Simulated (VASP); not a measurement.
# MgTe (P6_3mc) in VASP: single point with PBEsol

Aim: the single point of MgTe with PBEsol.

Program: VASP 6.6.1. These are calculated values, not measurements. Logs are shortened: lines on timing, memory, paths and dates and some standing lists are left out, and cuts for length are marked.

**1. The cell of the first run**

Symmetry: P6_3mc, No. 186, hexagonal system. The conventional cell has a = 4.540 Å, b = 4.540 Å, c = 7.395 Å, α = 90.00°, β = 90.00°, γ = 120.00°. Mg (site symmetry 3m) has 4 Te at 2.74 to 2.79 Å within 3.6 Å. Within 3.6 Å of Te (site symmetry 3m) lie 4 Mg at 2.74 to 2.79 Å.

**2. Single point, PBEsol**

INCAR

```
SYSTEM = MgTe
ALGO = Normal
EDIFF = 1E-6
ENCUT = 600
GGA = PS
GGA_COMPAT = .FALSE.
ISIF = 2
ISMEAR = 0
LASPH = .TRUE.
LCHARG = .FALSE.
LREAL = .FALSE.
LWAVE = .FALSE.
NBANDS = 16
NELM = 120
PREC = Accurate
SIGMA = 0.1
```

KPOINTS

```
k-points
0
G
  6 6 4
  0 0 0
```

POSCAR

```
MgTe
1.0
    4.5400000000      0.0000000000      0.0000000000
   -2.2700000000      3.9317553332      0.0000000000
    0.0000000000      0.0000000000      7.3950000000
Mg Te
2 2
Direct
    0.3333333333      0.6666666667      0.0000000000
    0.6666666667      0.3333333333      0.5000000000
    0.3333333333      0.6666666667      0.3700000000
    0.6666666667      0.3333333333      0.8700000000
```

Potentials or basis: VASP PAW PBE potentials, release 64 (Mg, Te).

On the command line:

```console
cat potpaw_PBE.64/Mg/POTCAR potpaw_PBE.64/Te/POTCAR > POTCAR
mpirun -np 1 vasp_std > vasp.out
```

OUTCAR:

```text
SYSTEM = MgTe
   EDIFF = 1E-6
   ENCUT = 600
   GGA = PS
   ISIF = 2
   ISMEAR = 0
   LASPH = .TRUE.
   LREAL = .FALSE.
   NELM = 120
   PREC = Accurate

 ion  position               nearest neighbor table
   1  0.333  0.667  0.000-   3 2.74   4 2.79   4 2.79   4 2.79
   2  0.667  0.333  0.500-   4 2.74   3 2.79   3 2.79   3 2.79
   3  0.333  0.667  0.370-   1 2.74   2 2.79   2 2.79   2 2.79
   4  0.667  0.333  0.870-   2 2.74   1 2.79   1 2.79   1 2.79

  LATTYP: Found a hexagonal cell.
 ALAT       =     4.5400000000
 C/A-ratio  =     1.6288546256

  Lattice vectors:

 A1 = (   4.5400000000,   0.0000000000,   0.0000000000)
 A2 = (  -2.2700000000,   3.9317553332,   0.0000000000)
 A3 = (   0.0000000000,   0.0000000000,   7.3950000000)

Analysis of symmetry for initial positions (statically):
=====================================================================
 Subroutine PRICEL returns:
 Original cell was already a primitive cell.

 Routine SETGRP: Setting up the symmetry group for a
 hexagonal supercell.

 Subroutine GETGRP returns: Found 12 space group operations
 (whereof  6 operations were pure point group operations)
 out of a pool of 24 trial point group operations.

The static configuration has the point symmetry C_3v.
 The point group associated with its full space group is C_6v.

Analysis of symmetry for dynamics (positions and initial velocities):
=====================================================================
 Subroutine PRICEL returns:
 Original cell was already a primitive cell.

 Routine SETGRP: Setting up the symmetry group for a
 hexagonal supercell.

 Subroutine GETGRP returns: Found 12 space group operations
 (whereof  6 operations were pure point group operations)
 out of a pool of 24 trial point group operations.

The dynamic configuration has the point symmetry C_3v.
 The point group associated with its full space group is C_6v.

 Subroutine INISYM returns: Found 12 space group operations
 (whereof  6 operations are pure point group operations),
 and found     1 'primitive' translations

----------------------------------------------------------------------------------------

                                     Primitive cell

  volume of cell :     132.0020

  direct lattice vectors                    reciprocal lattice vectors
     4.540000000  0.000000000  0.000000000     0.220264317  0.127169663  0.000000000
    -2.270000000  3.931755333  0.000000000     0.000000000  0.254339326  0.000000000
     0.000000000  0.000000000  7.395000000     0.000000000  0.000000000  0.135226504

  length of vectors
     4.540000000  4.540000000  7.395000000     0.254339326  0.254339326  0.135226504

  position of ions in fractional coordinates (direct lattice)
     0.333333333  0.666666667  0.000000000
     0.666666667  0.333333333  0.500000000
     0.333333333  0.666666667  0.370000000
     0.666666667  0.333333333  0.870000000

  ion indices of the primitive-cell ions
   primitive index   ion index
                 1           1
                 2           2
                 3           3
                 4           4

----------------------------------------------------------------------------------------

 KPOINTS: k-points

Automatic generation of k-mesh.
 Grid dimensions read from file:
 generate k-points for:    6    6    4

 Generating k-lattice:

  Cartesian coordinates                     Fractional coordinates (reciprocal lattice)
     0.036710720  0.021194944  0.000000000     0.166666667 -0.000000000  0.000000000
     0.000000000  0.042389888  0.000000000     0.000000000  0.166666667  0.000000000
     0.000000000  0.000000000  0.033806626     0.000000000  0.000000000  0.250000000

  Length of vectors
     0.042389888  0.042389888  0.033806626

  Shift w.r.t. Gamma in fractional coordinates (k-lattice)
     0.000000000  0.000000000  0.000000000

 Subroutine IBZKPT returns following result:
 ===========================================

 Found     21 irreducible k-points:

 Following reciprocal coordinates:
            Coordinates               Weight
  0.000000  0.000000  0.000000      1.000000
  0.166667 -0.000000  0.000000      6.000000
  0.333333 -0.000000  0.000000      6.000000
  0.500000 -0.000000  0.000000      3.000000
  0.166667  0.166667  0.000000      6.000000
  0.333333  0.166667  0.000000     12.000000
[... 13 lines left out ...]
  0.333333  0.166667  0.500000     12.000000
  0.333333  0.333333  0.500000      2.000000
   k-points           NKPTS =     21   k-points in BZ     NKDIM =     21   number of bands    NBANDS=     16
   number of dos      NEDOS =    301   number of ions     NIONS =      4
   total plane-waves  NPLWV =  77760
   dimension x,y,z NGX =    36 NGY =   36 NGZ =   60
   dimension x,y,z NGXF=    72 NGYF=   72 NGZF=  120
   ions per type =               2   2
   NGX,Y,Z   is equivalent  to a cutoff of  13.18, 13.18, 13.49 a.u.
   NGXF,Y,Z  is equivalent  to a cutoff of  26.36, 26.36, 26.98 a.u.
 SYSTEM =  MgTe
   PREC   = accura    normal or accurate (medium, high low for compatibility)
   ISTART =      0    job   : 0-new  1-cont  2-samecut
   ICHARG =      2    charge: 1-file 2-atom 10-const
   ISPIN  =      1    spin polarized calculation?
   LNONCOLLINEAR =      F non collinear calculations
   LSORBIT =      F    spin-orbit coupling
   LASPH  =      T    aspherical Exc in radial PAW
   ENCUT  =  600.0 eV  44.10 Ry    6.64 a.u.   9.07  9.07 14.77*2*pi/ulx,y,z
   NELM   =    120;   NELMIN=  2; NELMDL= -5     # of ELM steps
   EDIFF  = 0.1E-05   stopping-criterion for ELM
   LREAL  =      F    real-space projection
   EDIFFG = 0.1E-04   stopping-criterion for IOM
   NSW    =      0    number of steps for IOM
   IBRION =     -1    ionic relax: 0-MD 1-quasi-New 2-CG
   NFREE  =      0    steps in history (QN), initial steepest desc. (CG)
   ISIF   =      2    stress and relaxation
   ISYM   =      2    0-nonsym 1-usesym 2-fastsym
   POTIM  = 0.5000    time-step for ionic-motion
   TEBEG  =    0.0;   TEEND  =   0.0 temperature during run
   PSTRESS=    0.0 pullay stress
   NELECT =      16.0000    total number of electrons
   NUPDOWN=      -1.0000    fix difference up-down
   EMIN   =  10.00;   EMAX   =-10.00  energy-range for DOS
   EFERMI =   0.00;   METHOD = LEGACY
   ISMEAR =     0;   SIGMA  =   0.10  broadening in eV -4-tet -1-fermi 0-gaus
   EFERMI_NEDOS =   21; number of points for ismear=-14 and -15
   IALGO  =     38    algorithm
   IMIX   =      4    mixing-type and parameters
     AMIX     =   0.40;   BMIX     =  1.00
     AMIX_MAG =   1.60;   BMIX_MAG =  1.00
  volume/ion in A,a.u.               =      33.00       222.70
  Fermi-wavevector in a.u.,A,eV,Ry     =   0.810192  1.531041  8.931016  0.656411
  Thomas-Fermi vector in A             =   1.919322
   LORBIT       =      0    0 simple, 1 ext, 2 COOP (PROOUT), +10 PAW based schemes
   GGA     = PS    functional components
   LHFCALC =     F    Hartree Fock is set to
   AEXX    =    0.0000 exact exchange contribution
   IVDW    =     0    specifies the selected vdW correction
   LEPSILON=     F    determine dielectric tensor
   LRPA    =     F    only Hartree local field effects (RPA)
 non-spin polarized calculation
 Gauss-broadening in eV      SIGMA  =   0.10
  energy-cutoff  :      600.00
  volume of cell :      132.00
 maximum number of plane-waves:      4425
   NGX = 19   NGY = 19   NGZ = 29

 number of electron      16.0000002 magnetization

 Free energy of the ion-electron system (eV)
  ---------------------------------------------------
  ext. energy  EPLUGINS =         0.00000000
  ---------------------------------------------------
  free energy    TOTEN  =       -13.77886108 eV

  energy without entropy =      -13.77886108  energy(sigma->0) =      -13.77886108

 E-fermi :   2.4057     XC(G=0):  -8.0776

 val. band max:        1.9922498279   @ k =   0.0000   0.0000   0.0000
 cond. band min:       4.4108072080   @ k =   0.0000   0.0000   0.0000
 fundamental gap:      2.4185573801
 Fermi energy:         2.4056924124

 k-point     1 :       0.0000    0.0000    0.0000
  band No.  band energies     occupation
      1      -8.3550      2.00000
      2      -7.7157      2.00000
      3      -1.4396      2.00000
      4       1.4888      2.00000
      5       1.4888      2.00000
      6       1.8980      2.00000
[... 8 lines left out ...]
     15       8.2534      0.00000
     16       9.1373      0.00000

 k-point     2 :       0.1667   -0.0000    0.0000
  band No.  band energies     occupation
      1      -8.2342      2.00000
      2      -7.6510      2.00000
      3      -1.2609      2.00000
      4       0.6038      2.00000
      5       1.0267      2.00000
      6       1.2463      2.00000
[... 8 lines left out ...]
     15       8.2924      0.00000
     16       8.7637      0.00000

 k-point     3 :       0.3333   -0.0000    0.0000
  band No.  band energies     occupation
      1      -7.9440      2.00000
      2      -7.5381      2.00000
      3      -0.9379      2.00000
      4      -0.4188      2.00000
      5      -0.1301      2.00000
      6       0.8752      2.00000
[... 8 lines left out ...]
     15       8.9305      0.00000
     16       9.9016      0.00000

 k-point     4 :       0.5000   -0.0000    0.0000
  band No.  band energies     occupation
      1      -7.7422      2.00000
      2      -7.5193      2.00000
      3      -1.1768      2.00000
      4      -0.6837      2.00000
      5      -0.1185      2.00000
      6       0.7214      2.00000
[... 8 lines left out ...]
     15       9.0308      0.00000
     16      10.3104      0.00000
[... 267 lines left out ...]
 k-point    19 :       0.1667    0.1667    0.5000
  band No.  band energies     occupation
      1      -7.8071      2.00000
      2      -7.8071      2.00000
      3      -0.6338      2.00000
      4      -0.6338      2.00000
      5       0.8776      2.00000
      6       0.8776      2.00000
[... 8 lines left out ...]
     15       8.7419      0.00000
     16       8.7419      0.00000

 k-point    20 :       0.3333    0.1667    0.5000
  band No.  band energies     occupation
      1      -7.6316      2.00000
      2      -7.6316      2.00000
      3      -1.0989      2.00000
      4      -1.0989      2.00000
      5       0.4877      2.00000
      6       0.4877      2.00000
[... 8 lines left out ...]
     15       9.4167      0.00000
     16       9.4167      0.00000

 k-point    21 :       0.3333    0.3333    0.5000
  band No.  band energies     occupation
      1      -7.5705      2.00000
      2      -7.5705      2.00000
      3      -1.0519      2.00000
      4      -1.0519      2.00000
      5      -0.0295      2.00000
      6      -0.0295      2.00000
[... 8 lines left out ...]
     15       9.3114      0.00000
     16       9.3114      0.00000

------------------------ aborting loop because EDIFF is reached ----------------------------------------

  FORCE on cell =-STRESS in cart. coord.  units (eV):
  Direction    XX          YY          ZZ          XY          YZ          ZX
  --------------------------------------------------------------------------------------
  -------------------------------------------------------------------------------------
  Total        0.1013142      0.1013142      1.0152239      0.0000000     -0.0000000      0.0000000
  in kB        1.2297032      1.2297032     12.3223032      0.0000000     -0.0000000      0.0000000
  external PRESSURE =       4.9272365 kB  Pullay stress =       0.0000000 kB

 VOLUME and BASIS-vectors are now :
 -----------------------------------------------------------------------------
  energy-cutoff  :      600.00
  volume of cell :      132.00
      direct lattice vectors                 reciprocal lattice vectors
     4.540000000  0.000000000  0.000000000     0.220264317  0.127169663  0.000000000
    -2.270000000  3.931755333  0.000000000     0.000000000  0.254339326  0.000000000
     0.000000000  0.000000000  7.395000000     0.000000000  0.000000000  0.135226504

 POSITION                                       TOTAL-FORCE (eV/Angst)
 -----------------------------------------------------------------------------------
     -0.00000      2.62117      0.00000        -0.000000     -0.000000     -0.216334
      2.27000      1.31059      3.69750         0.000000      0.000000     -0.216334
     -0.00000      2.62117      2.73615         0.000000     -0.000000      0.216334
      2.27000      1.31059      6.43365        -0.000000      0.000000      0.216334
 -----------------------------------------------------------------------------------
    total drift:                               -0.000000     -0.000000      0.000499

  FREE ENERGIE OF THE ION-ELECTRON SYSTEM (eV)
  ---------------------------------------------------
  free  energy   TOTEN  =       -13.7788610786 eV

  energy  without entropy=      -13.7788610786  energy(sigma->0) =      -13.77886108
```

Wall time 20 s (1 thread of Intel Xeon 6975P-C (Granite Rapids), shared host); peak memory 0.28 GiB.

What came out:

```
Free energy            : -13.7789 eV
Pressure               : 0.5 GPa
Largest force          : 0.216 eV/Å
Band gap on the k mesh : 2.42 eV, direct
```

Forces on the atoms (eV/Å):
```
Mg   0.000  0.000 -0.216
Mg   0.000  0.000 -0.216
Te   0.000  0.000  0.216
Te   0.000  0.000  0.216
```

Caveat: the PAW data sets were made with another functional, which shifts forces and pressure a little; spin-orbit coupling is left out, which moves the levels of the heavy elements. Expect the measured gap to be larger: semilocal functionals such as PBEsol lack the derivative discontinuity.
